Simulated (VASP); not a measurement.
A calculation with VASP 6.6.1 of TiNi (ASE script, structure typed inline):

Contents of run.py:

```python
from ase import Atoms
from ase.calculators.vasp import Vasp
from ase.dft.bandgap import bandgap

atoms = Atoms(
    ['Ni', 'Ti'],
    cell=[[2.98806613, 0.0, 0.0], [0.0, 2.98806613, 0.0], [0.0, 0.0, 2.98806613]],
    scaled_positions=[[0.0, 0.0, 0.0], [0.5, 0.5, 0.5]],
    pbc=True,
)
atoms.set_initial_magnetic_moments([1.0, 1.0])
calc = Vasp(
    directory='calc',
    xc='pbe',
    pp='PBE',
    setups='materialsproject',
    prec='Accurate',
    encut=520,
    ediff=1e-06,
    ismear=0,
    sigma=0.02,
    lreal=False,
    lasph=True,
    nelm=150,
    algo='Fast',
    isif=2,
    lwave=False,
    lcharg=False,
    ispin=2,
    lorbit=11,
    lmaxmix=4,
    kpts=[9, 9, 9],
    gamma=True,
    nbands=24,
)
atoms.calc = calc

print('energy (eV):', atoms.get_potential_energy())
print('free energy (eV):', atoms.get_potential_energy(force_consistent=True))
print('forces (eV/A):')
print(atoms.get_forces())
print('stress (eV/A^3, Voigt):', atoms.get_stress())
print('Fermi level (eV):', calc.get_fermi_level())
print('moment (muB):', atoms.get_magnetic_moment())
print('site moments (muB):', atoms.get_magnetic_moments())
gap, top, bottom = bandgap(calc)
print('band gap (eV):', gap, 'from (spin, k, band)', top, 'to', bottom)
```

Potentials or basis: VASP PAW PBE potentials, release 64 (Ni_pv, Ti_pv).

Run with:

```console
$ python run.py
```

The cell comes from a database or a generator and needn't be the stable form of this composition.

Task: Write the same calculation in another form: native input, structure from a POSCAR.

Result: As run:

The input INCAR:

```
  PREC = Accurate
  ENCUT = 520
  EDIFF = 1E-6
  ISMEAR = 0
  SIGMA = 0.02
  LREAL = F
  LASPH = T
  NELM = 120
  ALGO = Normal
  ISIF = 2
  LWAVE = F
  LCHARG = F
  ISPIN = 2
  MAGMOM = 1 1
  LORBIT = 11
  LMAXMIX = 4
  GGA = PE
```

File KPOINTS:

```
Automatic mesh
0
Gamma
  9 9 9
```

POSCAR

```
TiNi
2.9881
    0.999988665038      0.000000000000      0.000000000000
    0.000000000000      0.999988665038      0.000000000000
    0.000000000000      0.000000000000      0.999988665038
Ni Ti
1 1
Direct
    0.0000000000      0.0000000000      0.0000000000
    0.5000000000      0.5000000000      0.5000000000
```

Potentials or basis: VASP PAW PBE potentials, release 64 (Ni_pv, Ti_pv).

Launch:

```console
$ cat potpaw_PBE.64/Ni_pv/POTCAR potpaw_PBE.64/Ti_pv/POTCAR > POTCAR
$ mpirun -np 1 vasp_std > vasp.out
```

Both were run:

|  | ASE script, structure typed inline | native input, structure from a POSCAR |
| --- | --- | --- |
| Pressure | 2.8 GPa | 2.9 GPa |
| Band gap on the k mesh | none (metal or under the smearing width) | none (metal or under the smearing width) |
| Net moment | 0.35 μB per cell | 0.35 μB per cell |
| Site moments | Ni +0.14; Ti +0.16 μB | Ni +0.14; Ti +0.16 μB |
| Valence electrons inside the program's atomic spheres | Ni 14.58; Ti 8.63 | Ni 14.58; Ti 8.63 |

Keys that steer only the numerical path or the files written may differ.

Of two timed runs behind this (PBE single point; inputs of 2 atoms), the shorter took 13 s of wall time and the longer 20 s, on one MPI rank of Intel Xeon 6975P-C (Granite Rapids). The hosts were shared with other jobs.
